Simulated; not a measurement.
## ZrOs under pressure

The calculation used an electronic-structure code, DFT PBEsol, scalar-relativistic, plane waves, PAW. Cutoff 420 eV, 14×14×14 k-points (Γ-centred), Fermi-Dirac smearing of 0.15 eV. No spin polarisation. Phonons by linear response, acoustic sum rule imposed.

Relaxed structure:
```cif
data_structure
_symmetry_space_group_name_H-M 'Pm-3m'
_symmetry_Int_Tables_number 221
_cell_length_a 3.2469
_cell_length_b 3.2469
_cell_length_c 3.2469
_cell_angle_alpha 90.000
_cell_angle_beta 90.000
_cell_angle_gamma 90.000
_cell_volume 34.23
loop_
_atom_site_label
_atom_site_type_symbol
_atom_site_symmetry_multiplicity
_atom_site_Wyckoff_symbol
_atom_site_fract_x
_atom_site_fract_y
_atom_site_fract_z
_atom_site_occupancy
Zr1 Zr 1 b 0.50000 0.50000 0.50000 1
Os1 Os 1 a 0.00000 0.00000 0.00000 1
```

In a metal, frequencies and elastic constants depend on the k mesh and the smearing, soft modes and shear constants most. Spin–orbit coupling is left out, which matters for heavy elements.

Question: The cell is relaxed again at 2 and 6 GPa. How do volume, gap and optical modes at Γ (cm⁻¹, counted from the lowest optical one; a degenerate one stands once) change?

Answer:
```
          0 GPa  2 GPa  6 GPa
    V/V0  1.000  0.991  0.975
gap (eV)   0.00   0.00   0.00
  mode 1    185    189    196
```

Run times: 3 timed runs behind this (PBEsol phonon) needed 55 to 59 s of wall time each, on one thread of Arm Neoverse V1. Launch command: `dft run input.yaml --threads 1 --pin off --max-ram 3072MiB --backend cpu --events-out ev --progress --plain --runs-dir out`. The hosts were shared with other jobs. The program was a development build.
